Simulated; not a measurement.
Input, command and steps of a relaxation.

```yaml
crystal:
  lattice:
    - [1.6077489855, 0.9282343096, 5.69633]
    - [-1.6077489855, 0.9282343096, 5.69633]
    - [0.0, -1.8564686191, 5.69633]
  atoms:
    - { symbol: Sc, position: [0.5, 0.5, 0.5] }
    - { symbol: Cu, position: [0.0, 0.0, 0.0] }
    - { symbol: O, position: [0.1052, 0.1052, 0.1052] }
    - { symbol: O, position: [0.8948, 0.8948, 0.8948] }
basis:
  ecutwfc: 500
kpoints:
  mp_grid: { grid: [12, 12, 12] }
hamiltonian:
  xc: r2scan
scf:
  occupations: { method: gaussian, width: 0.02 }
output:
  forces: true
  stress: true
  eigenvalues: true
relax:
  adjacent_minimum: "off"
  f_tol: 0.01
  max_steps: 40
```

```bash
dft run input.yaml --threads 1 --pin off --max-ram 2560MiB --backend cpu --events-out ev --progress --plain --runs-dir out
```

The calculation used DFT r2SCAN, scalar-relativistic, plane waves, PAW.

Of 4 frames 3 are shown, positions in Å and forces in eV/Å; the SCF threshold varies from step to step.

```xyz
4
Lattice="1.6077 0.9282 5.6963 -1.6077 0.9282 5.6963 0.0000 -1.8565 5.6963" Properties=species:S:1:pos:R:3:forces:R:3 pbc="T T T" step=1 free_energy_over_end_meV_per_atom=5.87
Sc    0.0000    0.0000    8.5445    0.0000    0.0000    0.0000
Cu    0.0000    0.0000    0.0000    0.0000    0.0000    0.0000
O     0.0000    0.0000    1.7978    0.0000    0.0000    0.8342
O     0.0000    0.0000   15.2912    0.0000    0.0000   -0.8342
4
Lattice="1.6077 0.9282 5.6963 -1.6077 0.9282 5.6963 0.0000 -1.8565 5.6963" Properties=species:S:1:pos:R:3:forces:R:3 pbc="T T T" step=2 free_energy_over_end_meV_per_atom=1.35
Sc    0.0000    0.0000    8.5445    0.0000    0.0000    0.0000
Cu    0.0000    0.0000    0.0000    0.0000    0.0000    0.0000
O     0.0000    0.0000    1.8125    0.0000    0.0000    0.3947
O     0.0000    0.0000   15.2765    0.0000    0.0000   -0.3947
4
Lattice="1.6077 0.9282 5.6963 -1.6077 0.9282 5.6963 0.0000 -1.8565 5.6963" Properties=species:S:1:pos:R:3:forces:R:3 pbc="T T T" step=4 free_energy_over_end_meV_per_atom=0.00
Sc    0.0000    0.0000    8.5445    0.0000    0.0000    0.0000
Cu    0.0000    0.0000    0.0000    0.0000    0.0000    0.0000
O     0.0000    0.0000    1.8260    0.0000    0.0000    0.0072
O     0.0000    0.0000   15.2630    0.0000    0.0000   -0.0072
```

Time: 79 s on 1 thread of Intel(R) Xeon(R) Platinum 8488C (Sapphire Rapids), on a shared host, peak memory 0.71 GiB.